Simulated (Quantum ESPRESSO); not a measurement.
# HgTe (P1) in Quantum ESPRESSO: convergence with number of bands

Aim: find how far number of bands must go before the results for HgTe settle, at PBE. This setting moves, with any that are tied to it; all else stays.

Everything below comes from runs of Quantum ESPRESSO 7.5. Logs are shortened: lines on timing, memory, paths and dates and some standing lists are left out, and cuts for length are marked.

### Step 1. The cell of the first run

The typed cell holds 2 atoms: a = 4.497 Å, b = 4.497 Å, c = 4.497 Å, α = 60.00°, β = 60.00°, γ = 60.00°.

The cell isn't the ideal one: atoms moved at random, drawn with an rms of 0.05 Å.

### Step 2. With number of bands 11

The input, pw.in:

```
&CONTROL
  calculation = 'scf'
  prefix = 'pwscf'
  outdir = './tmp'
  pseudo_dir = './pseudo'
  tprnfor = .true.
  tstress = .true.
  disk_io = 'nowf'
/
&SYSTEM
  ibrav = 0
  nat = 2
  ntyp = 2
  ecutwfc = 36
  ecutrho = 216
  nbnd = 11
  occupations = 'smearing'
  smearing = 'mv'
  degauss = 0.00999582
/
&ELECTRONS
  conv_thr = 4d-10
  electron_maxstep = 120
  mixing_beta = 0.5
/
ATOMIC_SPECIES
Hg   200.5920 Hg.GGA_PBE-JTH.UPF
Te   127.6000 Te.GGA_PBE-JTH.UPF
CELL_PARAMETERS angstrom
   0.0000000000    3.1800000000    3.1800000000
   3.1800000000    0.0000000000    3.1800000000
   3.1800000000    3.1800000000    0.0000000000
ATOMIC_POSITIONS crystal
Hg    -0.0164790000    0.0158170000    0.0132170000
Te     0.5032390000    0.5090310000    0.4889780000
K_POINTS automatic
7 7 7 0 0 0
```

Potentials or basis: JTH 2.0 PBE.

Run with:

```console
$ OMP_NUM_THREADS=1 pw.x -in pw.in > pw.out
```

pw.out:

```text
This program is part of the open-source Quantum ESPRESSO suite
     for quantum simulation of materials; please cite
         "P. Giannozzi et al., J. Phys.:Condens. Matter 21 395502 (2009);
         "P. Giannozzi et al., J. Phys.:Condens. Matter 29 465901 (2017);
         "P. Giannozzi et al., J. Chem. Phys. 152 154105 (2020);
     in publications or presentations arising from this work. More details at

     file Hg.GGA_PBE-JTH.UPF: wavefunction(s)  6S 0S 6P 0P 5D 0D renormalized
     file Te.GGA_PBE-JTH.UPF: wavefunction(s)  0S 0P renormalized

     G-vector sticks info
     --------------------
     sticks:   dense  smooth     PW     G-vecs:    dense   smooth      PW
     Sum        1069     721    211                23289    12627    2109

     Using Slab Decomposition

     bravais-lattice index     =            0
     lattice parameter (alat)  =       8.4985  a.u.
     unit-cell volume          =     434.0182 (a.u.)^3
     number of atoms/cell      =            2
     number of atomic types    =            2
     number of electrons       =        18.00
     number of Kohn-Sham states=           11
     kinetic-energy cutoff     =      36.0000  Ry
     charge density cutoff     =     216.0000  Ry
     scf convergence threshold =      4.0E-10
     mixing beta               =       0.5000
     number of iterations used =            8  plain     mixing
     Exchange-correlation= SLA PW PBX PBC
                           (   1   4   3   4   0   0   0)

     celldm(1)=   8.498475  celldm(2)=   0.000000  celldm(3)=   0.000000
     celldm(4)=   0.000000  celldm(5)=   0.000000  celldm(6)=   0.000000

     crystal axes: (cart. coord. in units of alat)
               a(1) = (   0.000000   0.707107   0.707107 )
               a(2) = (   0.707107   0.000000   0.707107 )
               a(3) = (   0.707107   0.707107   0.000000 )

     reciprocal axes: (cart. coord. in units 2 pi/alat)
               b(1) = ( -0.707107  0.707107  0.707107 )
               b(2) = (  0.707107 -0.707107  0.707107 )
               b(3) = (  0.707107  0.707107 -0.707107 )

     PseudoPot. # 1 for Hg read from file:
     Hg.GGA_PBE-JTH.UPF
     Pseudo is Projector augmented-wave + core cor, Zval = 12.0
     Generated using ATOMPAW code
     Shape of augmentation charge: SINC**2
     Using radial grid of 1128 points,  6 beta functions with:
                l(1) =   0
                l(2) =   0
                l(3) =   1
                l(4) =   1
                l(5) =   2
                l(6) =   2
     Q(r) pseudized with 0 coefficients

     PseudoPot. # 2 for Te read from file:
     Te.GGA_PBE-JTH.UPF
     Pseudo is Projector augmented-wave + core cor, Zval =  6.0
     Generated using ATOMPAW code
     Shape of augmentation charge: SINC**2
     Using radial grid of 1093 points,  4 beta functions with:
                l(1) =   0
                l(2) =   0
                l(3) =   1
                l(4) =   1
     Q(r) pseudized with 0 coefficients

     atomic species   valence    mass     pseudopotential
     Hg               12.00   200.59200     Hg( 1.00)
     Te                6.00   127.60000     Te( 1.00)

     No symmetry found

   Cartesian axes

     site n.     atom                  positions (alat units)
         1        Hg     tau(   1) = (   0.0205301  -0.0023066  -0.0004681  )
         2        Te     tau(   2) = (   0.7056989   0.7016034   0.7157830  )

     number of k points=   172  Marzari-Vanderbilt smearing, width (Ry)=  0.0100

     Number of k-points >= 100: set verbosity='high' to print them.

     Dense  grid:    23289 G-vectors     FFT dimensions: (  40,  40,  40)

     Smooth grid:    12627 G-vectors     FFT dimensions: (  36,  36,  36)

     Initial potential from superposition of free atoms

     starting charge      17.9997, renormalised to      18.0000

     negative rho (up, down):  5.507E-03 0.000E+00
     Starting wfcs are   26 randomized atomic wfcs

     Self-consistent Calculation

     iteration #  1     ecut=    36.00 Ry     beta= 0.50
     Davidson diagonalization with overlap
     ethr =  1.00E-02,  avg # of iterations =  2.1

     Threshold (ethr) on eigenvalues was too large:
     Diagonalizing with lowered threshold

     Davidson diagonalization with overlap
     ethr =  2.77E-04,  avg # of iterations =  4.5

     negative rho (up, down):  5.762E-03 0.000E+00

     total energy              =   -1167.55244563 Ry
     estimated scf accuracy    <       0.04995785 Ry

     iteration #  2     ecut=    36.00 Ry     beta= 0.50
     Davidson diagonalization with overlap
     ethr =  2.78E-04,  avg # of iterations =  2.7

     negative rho (up, down):  5.512E-03 0.000E+00

     total energy              =   -1167.57493882 Ry
     estimated scf accuracy    <       0.00394080 Ry

     iteration #  3     ecut=    36.00 Ry     beta= 0.50
     Davidson diagonalization with overlap
     c_bands:  1 eigenvalues not converged
     c_bands:  1 eigenvalues not converged
     c_bands:  1 eigenvalues not converged
     c_bands:  1 eigenvalues not converged
     ethr =  2.19E-05,  avg # of iterations =  5.9

     negative rho (up, down):  5.381E-03 0.000E+00

     total energy              =   -1167.57917741 Ry
     estimated scf accuracy    <       0.00057347 Ry

     iteration #  4     ecut=    36.00 Ry     beta= 0.50
     Davidson diagonalization with overlap
     c_bands:  1 eigenvalues not converged
     ethr =  3.19E-06,  avg # of iterations =  5.7

     negative rho (up, down):  5.277E-03 0.000E+00

     total energy              =   -1167.58013717 Ry
     estimated scf accuracy    <       0.00012266 Ry

     iteration #  5     ecut=    36.00 Ry     beta= 0.50
     Davidson diagonalization with overlap
     ethr =  6.81E-07,  avg # of iterations =  5.4

     negative rho (up, down):  5.269E-03 0.000E+00

     total energy              =   -1167.58022410 Ry
     estimated scf accuracy    <       0.00001438 Ry

     iteration #  6     ecut=    36.00 Ry     beta= 0.50
     Davidson diagonalization with overlap
     ethr =  7.99E-08,  avg # of iterations =  4.8

     negative rho (up, down):  5.257E-03 0.000E+00

     total energy              =   -1167.58023151 Ry
     estimated scf accuracy    <       0.00000139 Ry

     iteration #  7     ecut=    36.00 Ry     beta= 0.50
     Davidson diagonalization with overlap
     ethr =  7.71E-09,  avg # of iterations =  6.1

     negative rho (up, down):  5.251E-03 0.000E+00

     total energy              =   -1167.58023285 Ry
     estimated scf accuracy    <       0.00000096 Ry

     iteration #  8     ecut=    36.00 Ry     beta= 0.50
     Davidson diagonalization with overlap
     ethr =  5.31E-09,  avg # of iterations =  4.0

     negative rho (up, down):  5.249E-03 0.000E+00

     total energy              =   -1167.58023330 Ry
     estimated scf accuracy    <       0.00000003 Ry

     iteration #  9     ecut=    36.00 Ry     beta= 0.50
     Davidson diagonalization with overlap
     ethr =  1.71E-10,  avg # of iterations =  6.4

     negative rho (up, down):  5.249E-03 0.000E+00

     total energy              =   -1167.58023334 Ry
     estimated scf accuracy    <       0.00000001 Ry

     iteration # 10     ecut=    36.00 Ry     beta= 0.50
     Davidson diagonalization with overlap
     ethr =  6.73E-11,  avg # of iterations =  4.3

     negative rho (up, down):  5.248E-03 0.000E+00

     total energy              =   -1167.58023335 Ry
     estimated scf accuracy    <          6.9E-10 Ry

     iteration # 11     ecut=    36.00 Ry     beta= 0.50
     Davidson diagonalization with overlap
     ethr =  3.83E-12,  avg # of iterations =  5.7

     negative rho (up, down):  5.248E-03 0.000E+00

     End of self-consistent calculation

     Number of k-points >= 100: set verbosity='high' to print the bands.

     the Fermi energy is     6.5104 ev

!    total energy              =   -1167.58023335 Ry
     total all-electron energy =     -1167.580233 Ry
     estimated scf accuracy    <          2.9E-11 Ry
     smearing contrib. (-TS)   =       0.00024442 Ry
     internal energy E=F+TS    =   -1167.58047777 Ry

     The total energy is F=E-TS. E is the sum of the following terms:
     one-electron contribution =     -17.78248215 Ry
     hartree contribution      =      22.24649424 Ry
     xc contribution           =     -19.51184346 Ry
     ewald contribution        =     -81.69376388 Ry
     one-center paw contrib.   =   -1070.83888252 Ry

     convergence has been achieved in  11 iterations

     negative rho (up, down):  5.248E-03 0.000E+00

     Forces acting on atoms (cartesian axes, Ry/au):

     atom    1 type  1   force =    -0.00286221   -0.00036512    0.00106770
     atom    2 type  2   force =     0.00286221    0.00036512   -0.00106770

     Total force =     0.004351     Total SCF correction =     0.000004

     Computing stress (Cartesian axis) and pressure

     negative rho (up, down):  5.248E-03 0.000E+00
          total   stress  (Ry/bohr**3)                   (kbar)     P=      -36.31
  -0.00023531  -0.00000038   0.00000110          -34.61       -0.06        0.16
  -0.00000038  -0.00025404   0.00000015           -0.06      -37.37        0.02
   0.00000110   0.00000015  -0.00025115            0.16        0.02      -36.95

=------------------------------------------------------------------------------=
   JOB DONE.
=------------------------------------------------------------------------------=
```

Wall time 77 s (1 thread of Arm Neoverse V2, shared host); peak memory 0.17 GiB.

Results:

| Property | Result |
| --- | --- |
| Free energy | -15885.7384 eV |
| Pressure | -3.6 GPa |
| Largest force | 0.079 eV/Å |
| Band gap on the k mesh | none (metal or under the smearing width) |

### Step 3. With number of bands 12

pw.in, as its differences from that of step 2:

```diff
@@ -15,3 +15,3 @@
   ecutrho = 216
-  nbnd = 11
+  nbnd = 12
   occupations = 'smearing'
```

Potentials or basis: JTH 2.0 PBE.

Run with:

```console
$ OMP_NUM_THREADS=1 pw.x -in pw.in > pw.out
```

Wall time 80 s (1 thread of Arm Neoverse V2, shared host); peak memory 0.17 GiB.

What came out:

| Property | Result |
| --- | --- |
| Free energy | -15885.7384 eV |
| Pressure | -3.6 GPa |
| Largest force | 0.079 eV/Å |
| Band gap on the k mesh | none (metal or under the smearing width) |

### Step 4. With number of bands 13

pw.in, as its differences from that of step 3:

```diff
@@ -15,3 +15,3 @@
   ecutrho = 216
-  nbnd = 12
+  nbnd = 13
   occupations = 'smearing'
```

Run with:

```console
$ OMP_NUM_THREADS=1 pw.x -in pw.in > pw.out
```

It took 84 s on 1 thread of Arm Neoverse V2, shared host; peak memory 0.18 GiB.

What came out:

```yaml
Free_energy: -15885.7384 eV
Pressure: -3.6 GPa
Largest_force: 0.079 eV/Å
Band_gap_on_the_k_mesh: none (metal or under the smearing width)
```

### Step 5. With number of bands 15

pw.in, as its differences from that of step 4:

```diff
@@ -15,3 +15,3 @@
   ecutrho = 216
-  nbnd = 13
+  nbnd = 15
   occupations = 'smearing'
```

Run with:

```console
$ OMP_NUM_THREADS=1 pw.x -in pw.in > pw.out
```

Wall time 87 s (1 thread of Arm Neoverse V2, shared host); peak memory 0.18 GiB.

It converged, with:

| Property | Result |
| --- | --- |
| Free energy | -15885.7384 eV |
| Pressure | -3.6 GPa |
| Largest force | 0.079 eV/Å |
| Band gap on the k mesh | none (metal or under the smearing width) |

### Step 6. With number of bands 19

pw.in, as its differences from that of step 5:

```diff
@@ -15,3 +15,3 @@
   ecutrho = 216
-  nbnd = 15
+  nbnd = 19
   occupations = 'smearing'
```

Potentials or basis: JTH 2.0 PBE.

Run with:

```console
$ OMP_NUM_THREADS=1 pw.x -in pw.in > pw.out
```

It took 95 s on 1 thread of Arm Neoverse V2, shared host; peak memory 0.2 GiB.

Results (log left out):

```yaml
Free_energy: -15885.7384 eV
Pressure: -3.6 GPa
Largest_force: 0.079 eV/Å
Band_gap_on_the_k_mesh: none (metal or under the smearing width)
```

### Step 7. With number of bands 27

pw.in, as its differences from that of step 6:

```diff
@@ -15,3 +15,3 @@
   ecutrho = 216
-  nbnd = 19
+  nbnd = 27
   occupations = 'smearing'
```

Run with:

```console
$ OMP_NUM_THREADS=1 pw.x -in pw.in > pw.out
```

Wall time 2.1 min (1 thread of Arm Neoverse V2, shared host); peak memory 0.23 GiB.

It converged, with:

| Quantity | Value |
| --- | --- |
| Free energy | -15885.7384 eV |
| Pressure | -3.6 GPa |
| Largest force | 0.079 eV/Å |
| Band gap on the k mesh | none (metal or under the smearing width) |

### Step 8. Summary

| number of bands | energy less the tightest run, at zero smearing (meV/atom) | SCF cycles | CPU time (s) | peak memory (GiB) |
| --- | --- | --- | --- | --- |
| 11 | 0.00 | 11 | 77 | 0.17 |
| 12 | 0.00 | 11 | 80 | 0.17 |
| 13 | 0.00 | 11 | 84 | 0.18 |
| 15 | 0.00 | 10 | 87 | 0.18 |
| 19 | 0.00 | 9 | 95 | 0.2 |
| 27 | 0.00 | 9 | 130 | 0.23 |

Against the tightest run, the energy stays within 1 meV/atom from 11 on. The tightest run that finished is the yardstick and may itself not be fully converged.

Caveats: the cutoff is low for these files, which shifts pressure and relaxed volume.
